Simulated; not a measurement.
H2O on the (100) surface of PbS, space group Fm-3m (No. 225) (top face towards +c; held atoms: 1, 2, 3, 4, 5, 6, 7, 8), two molecules per 70.4 Å². Starting structure (heteroatom down, lowest atom O over a bridge Pb-S site; the molecule's atoms stand last):

```
CELL_PARAMETERS angstrom
8.39232 0.00000 0.00000
0.00000 8.39232 0.00000
0.00000 0.00000 24.54046
ATOMIC_POSITIONS crystal
Pb 0.25000 0.25000 0.32599
Pb 0.25000 0.75000 0.32599
Pb 0.75000 0.25000 0.32599
Pb 0.75000 0.75000 0.32599
S 0.50000 0.50000 0.32599
S 0.50000 0.00000 0.32599
S 0.00000 0.50000 0.32599
S 0.00000 0.00000 0.32599
Pb 0.50000 0.50000 0.44337
Pb 0.50000 0.00000 0.44337
Pb 0.00000 0.50000 0.44337
Pb 0.00000 0.00000 0.44337
S 0.75000 0.75000 0.44322
S 0.75000 0.25000 0.44322
S 0.25000 0.75000 0.44322
S 0.25000 0.25000 0.44322
Pb 0.75000 0.75000 0.55988
Pb 0.75000 0.25000 0.55988
Pb 0.25000 0.75000 0.55988
Pb 0.25000 0.25000 0.55988
S 0.00000 0.00000 0.56058
S 0.00000 0.50000 0.56058
S 0.50000 0.00000 0.56058
S 0.50000 0.50000 0.56058
O 0.12500 0.87500 0.67712
H 0.14966 0.78501 0.70182
H 0.10034 0.96499 0.70182
O 0.62500 0.37500 0.67712
H 0.68028 0.45017 0.70182
H 0.56972 0.29983 0.70182
```

Theory: DFT PBE+D3(BJ), scalar-relativistic, plane waves, PAW. Cutoff 420 eV; k points 2×2×1 on the computed 30-atom cell (Γ-centred); Gaussian smearing, width 0.05 eV; no spin polarisation. A dipole correction removes the field between periodic images along c.

E_ads is per molecule, from the clean relaxed slab and the free relaxed molecule; negative means bound; no zero-point or thermal terms, forces under 0.04 eV/Å, and the free molecule is spin-polarised where open-shell. Heights count from the highest slab atom.

(1) What does it relax to?

Each end is the local minimum that its start leads to.

Answers

(1) E_ads = -0.48 eV; the molecule stays whole. Final structure after 31 steps:

```xyz
30
Lattice="8.3923 0.0000 0.0000 0.0000 8.3923 0.0000 0.0000 0.0000 24.5405" Properties=species:S:1:pos:R:3 pbc="T T T"
Pb    2.0981    2.0981    8.0000
Pb    2.0981    6.2942    8.0000
Pb    6.2942    2.0981    8.0000
Pb    6.2942    6.2942    8.0000
S     4.1962    4.1962    8.0000
S     4.1962    0.0000    8.0000
S     0.0000    4.1962    8.0000
S     0.0000    0.0000    8.0000
Pb    4.2001    4.1718   10.8482
Pb    4.2003   -0.0015   10.8522
Pb    0.0038    4.1951   10.8535
Pb    0.0035   -0.0246   10.8465
S     6.2854    6.2961   10.8487
S     6.3003    2.0986   10.7868
S     2.1046    6.2947   10.7864
S     2.0897    2.1000   10.8484
Pb    6.2745    6.1935   13.7251
Pb    6.3511    2.0457   13.7614
Pb    2.1577    6.2378   13.7603
Pb    2.0789    1.9995   13.7240
S     0.0460    0.0828   13.8227
S    -0.0465    4.3176   13.8212
S     4.1482    0.1195   13.8164
S     4.2437    4.2758   13.8257
O     1.0179    6.4150   16.2480
H     0.4456    5.6501   16.0298
H     0.5152    7.1894   15.9100
O     5.2052   10.5843   16.2509
H     4.7004   11.3623   15.9269
H     4.6439    9.8206   16.0001
```

Wall time of the runs, where recorded: PBE+D3(BJ) cell relaxation (2 atoms), 2.7 s; PBE+D3(BJ) single point (3 runs, 6 to 30 atoms), 3.2 to 24 s each; PBE+D3(BJ) relaxation (3 runs, 24 to 30 atoms), 35 s to 13 min each. They ran on 4 threads of various Arm Neoverse and Intel Xeon processors. Launch command of the longest: `dft run input.yaml --threads 4 --pin off --max-ram 10240MiB --backend cpu --events-out ev --progress --plain --runs-dir out`. Each time covers all that its run computed. The hosts were shared with other jobs. The program was a development build.
